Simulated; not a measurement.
All numbers below come from DFT PBE, scalar-relativistic, plane waves, PAW. All cells share a 420 eV cutoff and Γ-centred k meshes spaced at most about 0.3 Å⁻¹ (about 0.25 or finer for metals, 2π included). No spin polarisation.

All energies are static (0 K, no zero-point motion).

Task: Which of these relaxed structures of YbIr₂ is the lowest in energy?
A.

```xyz
6
Lattice="4.9280 -2.6015 0.0000 4.9280 2.6015 0.0000 0.0000 0.0000 4.5997" Properties=species:S:1:pos:R:3 pbc="T T T"
Yb    4.9280    1.3209    1.1499
Yb    4.9280   -1.3209    3.4498
Ir    7.6796    0.6753    1.1499
Ir    2.1764    0.6753    1.1499
Ir    2.1764   -0.6753    3.4498
Ir    7.6796   -0.6753    3.4498
```

B.

```xyz
6
Lattice="0.0000 3.7755 3.7755 3.7755 0.0000 3.7755 3.7755 3.7755 0.0000" Properties=species:S:1:pos:R:3 pbc="T T T"
Yb    3.7755    3.7755    3.7755
Yb    5.6633    5.6633    5.6633
Ir    0.9439    0.9439    0.9439
Ir    0.9439    2.8317    2.8317
Ir    2.8317    2.8317    0.9439
Ir    2.8317    0.9439    2.8317
```

Result: B. The other, A, lies 300 meV/atom higher. Forms: B cubic Laves (C15) type, Fd-3m; A Cmcm. Counting all near atoms (those within 1.25 times the shortest distance at each site; a plus sign parts nearer from farther groups): B has Yb 16, Ir 6+6; A has Yb 4+8, Ir 8+2. Origin: A, invented; B, reached from a cell as deposited in COD, among other starts.

Spin–orbit coupling, which can matter for Ir, is left out. The 4f shell of Yb is treated without a Hubbard U. Cells relaxed within their symmetry can be saddle points. Some types were kept out of the candidates beforehand, so the set may lack a known form.
